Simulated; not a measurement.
## A run on Co₃Si that went wrong

The input below was meant for crystalline Co₃Si, with PBE, plane waves and PAW.

```yaml
crystal:
  lattice:
    - [4.976470242, 0.0, 0.0]
    - [-2.488235121, 4.3097496507, 0.0]
    - [0.0, 0.0, 3.972794]
  atoms:
    - { symbol: Co, position: [0.167472, 0.334944, 0.75], spin: 1.12 }
    - { symbol: Co, position: [0.665056, 0.832528, 0.75], spin: 1.12 }
    - { symbol: Co, position: [0.167472, 0.832528, 0.75], spin: 1.12 }
    - { symbol: Co, position: [0.832528, 0.665056, 0.25], spin: 1.12 }
    - { symbol: Co, position: [0.334944, 0.167472, 0.25], spin: 1.12 }
    - { symbol: Co, position: [0.832528, 0.167472, 0.25], spin: 1.12 }
    - { symbol: Si, position: [0.6666666667, 0.3333333333, 0.75] }
    - { symbol: Si, position: [0.3333333333, 0.6666666667, 0.25] }
basis:
  ecutwfc: 420
kpoints:
  mp_grid: { grid: [12, 12, 10] }
hamiltonian:
  xc: pbe
scf:
  occupations: { method: gaussian, width: 0.1 }
  max_iter: 12
  convergence: { dr2_threshold: "1e-19 eV" }
output:
  forces: true
  stress: true
  eigenvalues: true
  populations: true
magnetization:
  spin_polarized: true
```

Command:

```bash
dft run input.yaml --threads 2 --pin off --max-ram 5120MiB --backend cpu --events-out ev --progress --plain --runs-dir out
```

From the log (HF is the Harris–Foulkes energy, dr2 the density residual in eV):

```text
Pseudopotential: Co, paw, valence charge 17, recommended cutoff 420 eV (normal)
Pseudopotential: Si, paw, valence charge 4, recommended cutoff 420 eV (normal)
Crystal: 8 atoms, lattice volume = 85.206 Å³
Basis set: ecut = 420 eV, 1675 PW (Γ), exchange–correlation on 72×72×54 points (8 copies of the dense FFT grid, shifted against one another)
Bands: 71, of which v1, the nominal top of the filled ones, is band 55 counted from 1 (54 counted from 0)
Symmetry: 24 space group operations
Space group: P63/mmc (ITA 194), of the structure as read, at distance tolerance 4.4e-5 Å
k-points: 114 of 1440
Initial density: superposition of atomic densities
Starting moments: Σ|m| = 6.72 μB on 6 of 8 sites
SCF iter   1: HF=-32025.826990 eV  Δρ=7.53e-2 (↑3.71e-2 ↓7.53e-2) dr2=6.05e0  dr2_m=3.31e-1  M=6.507 μB ∫|m|=6.975 μB
spin=Collinear: Kerker preconditioning applied to the charge; magnetization (m = ρ↑ − ρ↓) channel mixes plain (no charge-response kernel on spin).
SCF iter   2: HF=-32024.266433 eV  Δρ=2.76e-2 (↑2.06e-2 ↓2.76e-2) dr2=5.14e-1  dr2_m=3.50e-1  M=6.660 μB ∫|m|=7.231 μB
SCF iter   3: HF=-32026.786993 eV  Δρ=2.06e-2 (↑2.06e-2 ↓1.08e-2) dr2=5.93e-1  dr2_m=1.02e-1  M=6.464 μB ∫|m|=7.110 μB
SCF iter   4: HF=-32030.080353 eV  Δρ=1.68e-2 (↑1.36e-2 ↓1.68e-2) dr2=8.56e-1  dr2_m=6.71e-3  M=6.030 μB ∫|m|=6.791 μB
   ...
SCF iter  10: HF=-32030.609984 eV  Δρ=7.31e-5 (↑4.19e-5 ↓7.31e-5) dr2=2.97e-6  dr2_m=1.60e-6  M=5.721 μB ∫|m|=6.528 μB
SCF iter  11: HF=-32030.609986 eV  Δρ=2.09e-5 (↑2.09e-5 ↓1.37e-5) dr2=2.94e-7  dr2_m=1.91e-7  M=5.720 μB ∫|m|=6.527 μB
SCF iter  12: HF=-32030.609986 eV  Δρ=6.30e-6 (↑1.44e-6 ↓6.30e-6) dr2=2.44e-8  dr2_m=8.10e-9  M=5.720 μB ∫|m|=6.526 μB
Error: did not converge after 12 iterations: dr2 = 2.44e-8 (threshold 1.00e-19), under the density mixer `msr1`, which `scf.mixing.algorithm: auto` chose by the deck's other keys (type `scf.mixing.algorithm: msr1` to keep it); raise `scf.max_iter`, which need not help a stalled SCF …
```

Problem. Which fault does the input hold?
A. An atom listed twice
B. Lattice vectors converted from bohr twice
C. An SCF threshold too tight for the iterations allowed
D. A Hubbard U on a species that isn't in the cell
E. Cartesian positions typed as fractional ones

Solution. C. The residual can't fall so far within the iterations allowed. The cure is the default threshold.

The change to the input (which also takes the starting moments of the reference run):

```diff
 crystal:
   atoms:
-    - { symbol: Co, position: [0.167472, 0.334944, 0.75], spin: 1.12 }
-    - { symbol: Co, position: [0.665056, 0.832528, 0.75], spin: 1.12 }
-    - { symbol: Co, position: [0.167472, 0.832528, 0.75], spin: 1.12 }
-    - { symbol: Co, position: [0.832528, 0.665056, 0.25], spin: 1.12 }
-    - { symbol: Co, position: [0.334944, 0.167472, 0.25], spin: 1.12 }
-    - { symbol: Co, position: [0.832528, 0.167472, 0.25], spin: 1.12 }
+    - { symbol: Co, position: [0.167472, 0.334944, 0.75], spin: 1.14 }
+    - { symbol: Co, position: [0.665056, 0.832528, 0.75], spin: 1.14 }
+    - { symbol: Co, position: [0.167472, 0.832528, 0.75], spin: 1.14 }
+    - { symbol: Co, position: [0.832528, 0.665056, 0.25], spin: 1.14 }
+    - { symbol: Co, position: [0.334944, 0.167472, 0.25], spin: 1.14 }
+    - { symbol: Co, position: [0.832528, 0.167472, 0.25], spin: 1.14 }
 scf:
-  max_iter: 12
-  convergence: { dr2_threshold: "1e-19 eV" }
```

Result of the mended run: a pressure of 0.83 GPa, no gap.

The mended run took 3.2 min on 2 threads of AMD EPYC (Zen 3) (shared host), peak memory 1.2 GiB.